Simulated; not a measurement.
SbAs, 2 atoms in the cell. The structure is trigonal, space group R3m (No. 160). Conventional cell: a = 4.065 Å, b = 4.065 Å, c = 11.150 Å, α = 90.00°, β = 90.00°, γ = 120.00°. Sb (site symmetry 3m) has 3 As at 2.73 Å as nearest neighbours. As (site symmetry 3m) is surrounded by 3 Sb at 2.73 Å. The cell is a database's computed one.

* Program: an electronic-structure code
* Task: single point
* Functional: HSE06 form with a typed share of exact exchange
* Potentials or basis: built-in PAW
* Cutoff: 420 eV (not typed: the program's choice for these potentials)
* k mesh: 4 × 4 × 4
* Occupations: fermi-dirac, width 0.05 eV
* Spin: no spin polarisation
* Screening (1/Å): 0.3
* Share of exact exchange: 0.25

Potentials or basis: built-in PAW.

Command:

```sh
$ dft run input.yaml --threads 2 --pin off --max-ram 5632MiB --backend cpu --events-out ev --progress --plain --runs-dir out
```

Hardware: 2 threads of Arm Neoverse V1, on a shared host.

Task: Estimate the wall time of this run.

Result: It took 21 s on 2 threads of Arm Neoverse V1 (shared host), peak memory 0.83 GiB. Counts: scf iterations 23, plane waves 1027, k points 13, bands 19.
